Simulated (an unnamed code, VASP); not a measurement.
## In, level by level in two programs

```
In
1.0
    -1.62547    1.62547    2.47370
     1.62547   -1.62547    2.47370
     1.62547    1.62547   -2.47370
In
1
Direct
  0.00000 0.00000 0.00000
```

Single points on this cell with VASP 6.6.1 and the unnamed code. Each row is one pair of runs. Alike in all rows: the unnamed code's potentials, cutoff: unnamed-code PAW, 420 eV.

```csv
level,spin,k mesh,smearing,"VASP's potentials, cutoff","gap on the k mesh at the Fermi level (eV), VASP","gap on the k mesh at the Fermi level (eV), the unnamed code","pressure (GPa), VASP","pressure (GPa), the unnamed code","largest component of the traceless stress (GPa), VASP","largest component of the traceless stress (GPa), the unnamed code"
HSE03+D4,"SOC, no magnetisation",6 × 6 × 6,"gaussian, width 0.1 eV","VASP PAW PBE potentials, release 54 (In), 500 eV",none,none,-2.4,-1.9,1.25,1.33
PBE,off,11 × 11 × 11,"fermi-dirac, width 0.05 eV","VASP PAW PBE potentials, release 64 (In_d), 520 eV",none,none,2.0,2.0,0.36,0.36
LDA,off,11 × 11 × 11,"gaussian, width 0.05 eV","VASP PAW LDA potentials, release 64 (In_d), 520 eV",none,none,-2.6,-2.6,0.22,0.19
PBE,off,11 × 11 × 11,"gaussian, width 0.05 eV","VASP PAW PBE potentials, release 64 (In_d), 520 eV",?,none,?,2.0,?,0.38
PBE,off,11 × 11 × 11,"gaussian, width 0.05 eV","VASP PAW PBE potentials, release 54 (In_d), 520 eV",none,none,1.9,2.0,0.38,0.38
PBEsol,off,11 × 11 × 11,"fermi-dirac, width 0.05 eV","VASP PAW PBE potentials, release 64 (In_d), 520 eV",none,none,-1.0,-0.9,0.28,0.29
```

Fill in what VASP gave in row 4.

gap on the k mesh at the Fermi level (eV): none; pressure (GPa): 1.9; largest component of the traceless stress (GPa): 0.38.

A gap of «none» marks a metal or a gap that the smearing closes.

Caveats: the k mesh is coarse (spacing up to 0.46 Å⁻¹), so the values aren't converged, least of all with exact exchange (some rows); the PAW data sets were made with another functional, which shifts forces and pressure a little (VASP); pairwise dispersion overbinds metals, which lowers pressure and volume (unnamed code); the PAW data sets come from PBE, with cores solved anew for the run's functional, which leaves a small shift of forces and pressure (unnamed code); the dispersion damping was fitted for another functional or another form of the correction (unnamed code); the thresholds are loose for stress (unnamed code).

The runs don't all hold the same shells in valence.

Wall times: PBE single point in the unnamed code (2 runs), 2.8 to 2.9 s each on one thread; PBEsol single point in the unnamed code, 3.6 s on one thread; HSE03+D4 single point with spin-orbit coupling in the unnamed code, 2 min on 2 threads. Between them, the runs used 1 to 2 threads of various Arm Neoverse and Intel Xeon processors. The times give a sense of scale, and aren't a controlled comparison. The hosts were shared, so the times are rough. The unnamed code was a development build.
